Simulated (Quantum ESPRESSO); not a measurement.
A calculation with Quantum ESPRESSO 7.5 of Ge2Mo (ASE script, Cartesian positions):

Contents of run.py:

```python
import numpy as np
from ase.calculators.espresso import Espresso, EspressoProfile
from ase.io import read

atoms = read('Ge2Mo.xyz')

input_data = {
    'control': {'calculation': 'scf', 'prefix': 'pwscf', 'outdir': './tmp', 'tprnfor': True, 'tstress': True, 'disk_io': 'nowf'},
    'system': {'ecutwfc': 45.0, 'ecutrho': 360.0, 'nbnd': 30, 'occupations': 'smearing', 'smearing': 'fd', 'degauss': 0.00367493},
    'electrons': {'conv_thr': 6e-10, 'electron_maxstep': 120, 'mixing_beta': 0.5},
}
pseudopotentials = {'Ge': 'ge_pbesol_v1.4.uspp.F.UPF', 'Mo': 'mo_pbesol_v1.uspp.F.UPF'}
profile = EspressoProfile(command='mpirun -n 2 pw.x -nk 2', pseudo_dir='pseudo')
dft = Espresso(profile=profile, input_data=input_data, pseudopotentials=pseudopotentials, kpts=(11, 11, 11), koffset=(0, 0, 0))
atoms.calc = dft

print(f'energy {atoms.get_potential_energy():.8f} eV')
print('forces (eV/A)')
print(np.round(atoms.get_forces(), 6))
print('stress (eV/A^3, Voigt)')
print(np.round(atoms.get_stress(), 8))
print(f'Fermi level {dft.get_fermi_level():.4f} eV')
```

The input Ge2Mo.xyz:

```xyz
3
Lattice="-1.6600964644 1.6600964644 4.0931896642 1.6600964644 -1.6600964644 4.0931896642 1.6600964644 1.6600964644 -4.0931896642" Properties=species:S:1:pos:R:3 pbc="T T T"
Mo     0.0000000000      0.0000000000      0.0000000000
Ge     0.0000000000      0.0000000000      2.7696625986
Ge     0.0000000000      0.0000000000      5.4167167298
```

Potentials or basis: GBRV 1.5 PBEsol.

The run is started by

```sh
$ OMP_NUM_THREADS=1 python run.py
```

The cell comes from a database or a generator and needn't be the stable form of this composition.

Question: Write the same calculation in another form: native input, structure typed inline.

Answer: As run:

Contents of pw.in:

```
&CONTROL
  calculation = 'scf'
  prefix = 'pwscf'
  outdir = './tmp'
  pseudo_dir = './pseudo'
  tprnfor = .true.
  tstress = .true.
  disk_io = 'low'
/
&SYSTEM
  ibrav = 0
  celldm(1) = 8
  nat = 3
  ntyp = 2
  ecutwfc = 45
  ecutrho = 360
  nbnd = 30
  occupations = 'smearing'
  smearing = 'fd'
  degauss = 0.00367493
/
&ELECTRONS
  conv_thr = 6d-10
  electron_maxstep = 120
  mixing_beta = 0.5
/
ATOMIC_SPECIES
Mo    95.9500 mo_pbesol_v1.uspp.F.UPF
Ge    72.6300 ge_pbesol_v1.4.uspp.F.UPF
CELL_PARAMETERS alat
 -0.3921409572719   0.3921409572719   0.9668759301859
  0.3921409572719  -0.3921409572719   0.9668759301859
  0.3921409572719   0.3921409572719  -0.9668759301859
ATOMIC_POSITIONS crystal
Mo     0.0000000000    0.0000000000    0.0000000000
Ge     0.3383257100    0.3383257100    0.0000000000
Ge     0.6616742900    0.6616742900    0.0000000000
K_POINTS automatic
11 11 11 0 0 0
```

File pp_density.in:

```
&INPUTPP
  prefix = 'pwscf'
  outdir = './tmp'
  filplot = 'density.dat'
  plot_num = 0
/
&PLOT
  nfile = 1
  filepp(1) = 'density.dat'
  iflag = 3
  output_format = 6
  fileout = 'density.cube'
/
```

The input pp_potential.in:

```
&INPUTPP
  prefix = 'pwscf'
  outdir = './tmp'
  filplot = 'potential.dat'
  plot_num = 11
/
&PLOT
  nfile = 1
  filepp(1) = 'potential.dat'
  iflag = 3
  output_format = 6
  fileout = 'potential.cube'
/
```

Potentials or basis: GBRV 1.5 PBEsol.

Command:

```sh
$ OMP_NUM_THREADS=1 mpirun -n 2 pw.x -nk 2 -in pw.in > pw.out
$ OMP_NUM_THREADS=1 mpirun -n 1 pp.x -in pp_density.in > pp_density.out
$ OMP_NUM_THREADS=1 mpirun -n 1 pp.x -in pp_potential.in > pp_potential.out
```

Both were run:

|  | ASE script, Cartesian positions | native input, structure typed inline |
| --- | --- | --- |
| Pressure | -2.7 GPa | -2.7 GPa |
| Largest force | 0.060 eV/Å | 0.060 eV/Å |
| Band gap on the k mesh | none (metal or under the smearing width) | none (metal or under the smearing width) |

Keys that steer only the numerical path or the files written may differ.

Of two timed runs behind this (PBEsol single point; inputs of 3 atoms), the shorter took 72 s of wall time and the longer 75 s, on 2 MPI ranks of Arm Neoverse V2. The hosts were shared with other jobs, which can slow a run.
